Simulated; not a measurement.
InAs: enthalpy against pressure

InAs, P6_3mc, a = 4.295 Å, c = 7.058 Å. This isn't the usual stable structure of the compound. The program: PBEsol, PAW, 420 eV, Γ-centred 12×12×6 mesh on 4 atoms, Gaussian smearing 0.10 eV; no spin polarisation. Cell and atoms are relaxed at each pressure, and no other structure is tried; the real crystal is known to change phase within this range, so the rows at high pressure are metastable. y is the enthalpy over the state at zero pressure; there V0 = 28.182 Å³/atom. The pressures are the targets, met within 0.01 GPa.

```
P (GPa) y (eV/atom)
   -1.0      -0.1775
    0.0       0.0000
    1.0       0.1743
    4.0       0.6811
   12.0            ?
   25.0       3.8063
   50.0       6.9995
```

Q: Fit y = c1 P + c2 P² + c3 P³ to the other rows, say what c1 and c2 mean, and predict the missing value.

A: Least squares on the rows shown. y = 0.17475 P − 0.0011049 P² + 8.1936×10⁻⁶ P³. Since dH/dP = V, c1 is V0: 0.17475 eV/GPa × 160.2 = 27.995 Å³ against 28.182; c2 = −V0/(2B0) gives B0 = 79 GPa, where a Birch–Murnaghan fit to the volumes of the same runs (not shown) gives 56 GPa: a cubic over this range folds the higher terms into c2. Above P = −c2/(3 c3) = 45 GPa the cubic's slope, the volume, would rise with pressure, so the form fails there. At P = 12.0 the fit asked for gives 1.9521 eV/atom. The run gave 1.9422 eV/atom, so the fit is 0.0099 eV/atom too high, 0.14 % of the span of the series, against an rms of 0.0009 eV/atom on the fitted rows. With a term in P⁴ added, a fit to the same known rows predicts 1.9377 eV/atom, a smaller miss on the other side. The records add, with no proof that it causes the miss: the gap is open there and closed in the run one row up.

The mesh isn't the same in all rows (12×12×6, 12×12×8).

Run times: 10 of the runs behind this (inputs of 4 atoms) needed 27 s to 2.5 min of wall time each (median 94 s), on one thread of AMD EPYC 7R43 (Zen 3). For example: PBEsol cell relaxation, 1.7 min. Launch command: `dft run input.yaml --threads 1 --pin off --max-ram 2560MiB --backend cpu --events-out ev --progress --plain --runs-dir out`. The hosts were shared, so the times are rough. The program was a development build.
